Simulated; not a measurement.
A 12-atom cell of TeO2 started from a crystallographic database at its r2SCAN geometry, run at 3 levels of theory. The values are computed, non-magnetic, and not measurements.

The PBE+SOC input:
```yaml
crystal:
  lattice:
    - [4.8445085981, 0.0, 0.0]
    - [0.0, 4.8445085981, 0.0]
    - [0.0, 0.0, 7.7039424277]
  atoms:
    - { symbol: Te, position: [0.0299131561, 0.0299131561, 0.0] }
    - { symbol: Te, position: [0.4700868439, 0.5299131561, 0.25] }
    - { symbol: Te, position: [0.9700868439, 0.9700868439, 0.5] }
    - { symbol: Te, position: [0.5299131561, 0.4700868439, 0.75] }
    - { symbol: O, position: [0.1389142231, 0.2619244945, 0.1839992615] }
    - { symbol: O, position: [0.2380755055, 0.6389142231, 0.4339992615] }
    - { symbol: O, position: [0.8610857769, 0.7380755055, 0.6839992615] }
    - { symbol: O, position: [0.7619244945, 0.3610857769, 0.9339992615] }
    - { symbol: O, position: [0.6389142231, 0.2380755055, 0.5660007385] }
    - { symbol: O, position: [0.7380755055, 0.8610857769, 0.3160007385] }
    - { symbol: O, position: [0.3610857769, 0.7619244945, 0.0660007385] }
    - { symbol: O, position: [0.2619244945, 0.1389142231, 0.8160007385] }
kpoints:
  mp_grid: { grid: [6, 6, 4] }
  band_path:
    path:
      - [0.0, 0.0, 0.0]
      - [0.0, 0.5, 0.0]
      - [0.5, 0.5, 0.0]
      - [0.0, 0.0, 0.5]
      - [0.0, 0.5, 0.5]
      - [0.5, 0.5, 0.5]
      - [0.0, 0.348958, 0.0]
      - [0.25, 0.25, 0.0]
    npoints: 1
hamiltonian:
  xc: pbe
scf:
  occupations: { method: fixed }
  n_extra_bands: 14
magnetization:
  noncollinear: true
  spin_orbit: true
output:
  forces: true
  stress: true
  eigenvalues: true
```

Main results, then, where recorded, the levels near the gap in eV from the Fermi energy (columns number the bands from 0), one row a point of the path (Γ, X, M, Z, R, A, Γ–X (0.70), M–Γ (0.50)):
```
Crystal: 12 atoms, lattice volume = 180.806 Å³
Symmetry: 8 space group operations + 8 with time reversal
Magnetic group: BNS 92.112 (UNI 772)
```
```
Basis set: ecut = 420 eV, 3533 PW (Γ)
k-points: 30 of 144 (time reversal used)
SCF converged after 9 iterations
Free energy (F): -32461.798631 eV
Fermi energy:    7.753890 eV
--- Forces (eV/Å), atoms counted from 1 ---
  atom   1  Te    -0.47806    -0.47806      0.00000
  atom   2  Te      0.47806    -0.47806      0.00000
  atom   3  Te      0.47806      0.47806      0.00000
  atom   4  Te    -0.47806      0.47806      0.00000
  atom   5  O     -0.04754      0.14981      0.41033
  atom   6  O     -0.14981    -0.04754      0.41033
  atom   7  O       0.04754    -0.14981      0.41033
  atom   8  O       0.14981      0.04754      0.41033
  atom   9  O     -0.04754    -0.14981    -0.41033
  atom  10  O     -0.14981      0.04754    -0.41033
  atom  11  O       0.04754      0.14981    -0.41033
  atom  12  O       0.14981    -0.04754    -0.41033
--- Stress (GPa, compression-positive) ---
        5.444105       0.000000       0.000000
        0.000000       5.444105       0.000000
        0.000000       0.000000       5.857556
  P = ⅓ Tr σ = 5.5819 GPa (55.819 kbar)
```

The PBE+SOC gap is indirect, 2.96 eV (Γ–X (0.70 of the way from Γ) to M–Γ (0.50 of the way from M)), below the direct gap of 3.01 eV at k = (1/6, 1/3, 0).

Problem. Another run on the same cell gave
```
Basis set: ecut = 500 eV, 4605 PW (Γ)
k-points: 12 of 32
hybrid outer 1: dexx = +3.203e-3 eV, tail = 6.73e-6 eV
hybrid outer 2: dexx = +5.659e-8 eV, tail = 1.12e-8 eV, Δε = 4.70e-4 eV, ΔF = 2.23e-3 eV/Å
hybrid SCF converged: 2 outer / 9 inner (+4 warm-up)
Free energy (F): -32517.994808 eV
Fermi energy:    6.986241 eV
--- Forces (eV/Å), atoms counted from 1 ---
  atom   1  Te      0.23710      0.23710      0.00000
  atom   2  Te    -0.23710      0.23710      0.00000
  atom   3  Te    -0.23710    -0.23710      0.00000
  atom   4  Te      0.23710    -0.23710      0.00000
  atom   5  O       0.02848    -0.08538    -0.16909
  atom   6  O       0.08538      0.02848    -0.16909
  atom   7  O     -0.02848      0.08538    -0.16909
  atom   8  O     -0.08538    -0.02848    -0.16909
  atom   9  O       0.02848      0.08538      0.16909
  atom  10  O       0.08538    -0.02848      0.16909
  atom  11  O     -0.02848    -0.08538      0.16909
  atom  12  O     -0.08538      0.02848      0.16909
--- Stress (GPa, compression-positive) ---
       -1.802511       0.000000       0.000000
        0.000000      -1.802511       0.000000
        0.000000       0.000000      -2.184088
  P = ⅓ Tr σ = -1.9297 GPa (-19.297 kbar)
```
```tsv
band_52	band_53	band_54	band_55	band_56	band_57	band_58
-1.054	-1.054	-1.039	-0.189	4.377	5.577	5.682
-0.931	-0.931	-0.129	-0.129	4.546	4.546	5.658
-1.232	-1.232	-0.370	-0.370	4.757	4.757	5.740
-0.887	-0.887	-0.417	-0.417	5.080	5.080	5.889
-0.676	-0.676	-0.399	-0.399	4.923	4.923	4.932
-0.786	-0.786	-0.786	-0.786	5.319	5.319	5.319
-1.240	-0.791	-0.491	0.032	4.409	4.812	5.396
-1.305	-0.644	-0.384	-0.037	4.144	5.348	5.398
```
Which level of theory and mesh gave it?

Solution. It is r2SCANh, judged by the exchange loop and the size of the gap (a near hybrid could fit too), on 4×4×2; the blocks that differ from the first input, but for the band path:
```yaml
kpoints:
  mp_grid: { grid: [4, 4, 2] }
hamiltonian:
  xc: r2scanh
scf:
  occupations: { method: fixed }
  n_extra_bands: 7
```
(magnetization left out)
r2SCANh gives an indirect gap of 4.11 eV, from Γ–X (0.70 of the way from Γ) to M–Γ (0.50 of the way from M); the least direct gap is 4.18 eV at M–Γ (0.50 of the way from M). With the atoms held, the mean pressure is -1.9 GPa (compression positive). The stress of a hybrid is loosely converged here.

PBE0. Against the first input these blocks differ (the band path and keys that only write files left aside):
```yaml
kpoints:
  mp_grid: { grid: [4, 4, 2] }
hamiltonian:
  xc: pbe0
scf:
  occupations: { method: fixed }
  n_extra_bands: 7
```
(magnetization left out)

```
Basis set: ecut = 420 eV, 3533 PW (Γ)
k-points: 12 of 32
hybrid outer 1: dexx = +8.238e-2 eV, tail = 4.68e-4 eV
hybrid outer 2: dexx = +1.815e-5 eV, tail = 1.67e-7 eV, Δε = 1.91e-3 eV, ΔF = 1.51e-2 eV/Å
hybrid outer 3: dexx = +5.206e-9 eV, tail = 3.11e-9 eV, Δε = 5.15e-5 eV, ΔF = 1.06e-4 eV/Å
hybrid SCF converged: 3 outer / 14 inner (+2 warm-up)
Free energy (F): -32463.243105 eV
Fermi energy:    6.549723 eV
--- Forces (eV/Å), atoms counted from 1 ---
  atom   1  Te      0.32857      0.32857      0.00000
  atom   2  Te    -0.32857      0.32857      0.00000
  atom   3  Te    -0.32857    -0.32857      0.00000
  atom   4  Te      0.32857    -0.32857      0.00000
  atom   5  O       0.05153    -0.12505    -0.17968
  atom   6  O       0.12505      0.05153    -0.17968
  atom   7  O     -0.05153      0.12505    -0.17968
  atom   8  O     -0.12505    -0.05153    -0.17968
  atom   9  O       0.05153      0.12505      0.17968
  atom  10  O       0.12505    -0.05153      0.17968
  atom  11  O     -0.05153    -0.12505      0.17968
  atom  12  O     -0.12505      0.05153      0.17968
--- Stress (GPa, compression-positive) ---
       -1.383746       0.000000       0.000000
        0.000000      -1.383746       0.000000
        0.000000       0.000000      -2.145954
  P = ⅓ Tr σ = -1.6378 GPa (-16.378 kbar)
```
```tsv
band_52	band_53	band_54	band_55	band_56	band_57	band_58
-1.210	-1.143	-1.143	-0.181	5.162	6.393	6.471
-1.038	-1.038	-0.156	-0.156	5.318	5.318	6.461
-1.367	-1.367	-0.382	-0.382	5.532	5.532	6.554
-0.999	-0.999	-0.453	-0.453	5.867	5.867	6.708
-0.769	-0.769	-0.416	-0.416	5.706	5.706	5.719
-0.844	-0.844	-0.844	-0.844	6.121	6.121	6.121
-1.391	-0.882	-0.540	0.025	5.181	5.592	6.183
-1.482	-0.732	-0.441	-0.040	4.905	6.152	6.199
```

The PBE0 gap is indirect, 4.88 eV (Γ–X (0.70 of the way from Γ) to M–Γ (0.50 of the way from M)), below the direct gap of 4.94 eV at M–Γ (0.50 of the way from M). The mean pressure at these positions is -1.6 GPa, compression counted positive. The stress of a hybrid is loosely converged here.

The hybrids run on coarser meshes, which limits their stresses and small splittings of levels.

Totals of different functionals, or with and without spin-orbit coupling, can't be compared.

Only the levels marked +SOC include spin-orbit coupling.

The meshes of the hybrids are coarse, so their gaps aren't converged to the digits shown.

Run times: 6 timed runs behind this (inputs of 12 atoms) needed 25 s to 3.5 min of wall time each (median 2.1 min), on 4 threads of Arm Neoverse V1. Among them: PBE band structure, 25 s; r2SCAN relaxation, 2 min; PBE relaxation, 2.1 min; PBE0 single point, 2.6 min; r2SCANh single point, 3.5 min. Launch command: `dft run input.yaml --threads 4 --pin off --max-ram 7372MiB --backend cpu --events-out ev --progress --plain --runs-dir out`. The times give a sense of scale, and aren't a controlled comparison. The hosts were shared with other jobs. The program was a development build.
